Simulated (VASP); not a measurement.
C: relaxation of cell and atoms with LDA

Slab: C, a slab with vacuum.

```xyz
6
Lattice="2.4673 0.0000 0.0000 -1.2336 2.1367 0.0000 0.0000 0.0000 25.8031" Properties=species:S:1:pos:R:3 pbc="T T T"
C     0.0000    0.0000    9.0000
C     1.2336    0.7122    9.0000
C     0.0000    0.0000   12.9015
C     0.0000    1.4245   12.9015
C     0.0000    0.0000   16.8031
C     1.2336    0.7122   16.8031
```

The slab is cut from a database's or a generator's crystal, which needn't be the stable form of the element.

```
Program                : VASP 6.6.1
Task                   : relaxation of cell and atoms
Functional             : LDA
Potentials or basis    : VASP PAW LDA potentials, release 64 (C)
Cutoff                 : 600 eV
k mesh                 : 15 × 15 × 1
Occupations            : gaussian, width 0.03 eV
Spin                   : no spin polarisation
Further INCAR settings : ALGO = Normal; EDIFF = 1e-06; IBRION = 2; EDIFFG = -0.01; NSW = 90; ISIF = 3
```

```
Relaxed volume                         : 22.29 Å³/atom
Relaxed cell                           : a = 2.446 Å, b = 2.446 Å, c = 25.803 Å, α = 90.00°, β = 90.00°, γ = 120.00°
Space group after relaxing (to 0.05 Å) : P-6m2 (No. 187)
Energy gained by relaxing              : 12.3 meV/atom
Ionic steps                            : 36
Band gap on the k mesh                 : 0.00 eV, direct
```

The path:
```csv
step,energy change (eV),largest force (eV/Å),pressure (GPa),volume (Å³)
1,0.0000,0.0248,-2.95,136.03
2,0.1444,0.0239,7.13,128.45
3,-0.0303,0.0233,-0.25,133.77
4,-0.0303,0.0232,-0.19,133.73
5,-0.0303,0.0232,-0.14,133.68
6,-0.0304,0.0219,-0.30,133.81
7,-0.0304,0.0220,-0.26,133.78
8,-0.0304,0.0226,-0.26,133.78
9,-0.0306,0.0248,-0.26,133.78
10,-0.0310,0.0290,-0.27,133.79
11,-0.0317,0.0372,-0.28,133.80
12,-0.0332,0.0542,-0.31,133.82
13,-0.0360,0.0876,-0.37,133.86
14,-0.0414,0.1539,-0.48,133.95
15,-0.0504,0.2843,-0.69,134.13
16,-0.0542,0.5264,-1.05,134.48
17,-0.0559,0.4219,-0.90,134.32
18,-0.0559,0.4213,-0.90,134.32
19,-0.0560,0.4205,-0.89,134.31
20,-0.0563,0.4193,-0.88,134.31
21,-0.0568,0.4174,-0.87,134.29
22,-0.0578,0.4125,-0.83,134.27
23,-0.0596,0.4032,-0.76,134.21
24,-0.0628,0.3833,-0.61,134.11
25,-0.0668,0.3411,-0.30,133.89
26,-0.0613,0.3008,0.36,133.47
27,-0.0674,0.3288,-0.18,133.81
28,-0.0688,0.2890,-0.16,133.80
29,-0.0720,0.1707,-0.13,133.76
30,-0.0730,0.0683,-0.06,133.69
31,-0.0734,0.0209,-0.09,133.72
32,-0.0734,0.0265,-0.09,133.72
33,-0.0734,0.0254,-0.08,133.71
34,-0.0735,0.0229,-0.06,133.69
35,-0.0735,0.0171,-0.01,133.66
36,-0.0736,0.0019,-0.09,133.72
```

Final structure:
```yaml
crystal:
  lattice:
    - [2.44626, 0.00000, 0.00000]
    - [-1.22313, 2.11852, 0.00000]
    - [0.00000, 0.00000, 25.80307]
  atoms:
    - { symbol: C, position: [0.00000, 0.00000, 0.37096] }
    - { symbol: C, position: [0.66667, 0.33333, 0.37093] }
    - { symbol: C, position: [0.00000, 0.00000, 0.50000] }
    - { symbol: C, position: [0.33333, 0.66667, 0.50000] }
    - { symbol: C, position: [0.00000, 0.00000, 0.62904] }
    - { symbol: C, position: [0.66667, 0.33333, 0.62907] }
```

Levels at points of the mesh, in eV from the valence-band top:
| k point | band 10 | band 11 | band 12 | band 13 | band 14 | band 15 |
| --- | --- | --- | --- | --- | --- | --- |
| (0.00, 0.00, 0.00) | -3.00 | -2.97 | -2.97 | 3.53 | 3.84 | 4.67 |

It took 7.1 min on 2 MPI ranks on Intel(R) Xeon(R) Platinum 8559C (Emerald Rapids), on a shared host, peak memory 0.23 GiB a rank.
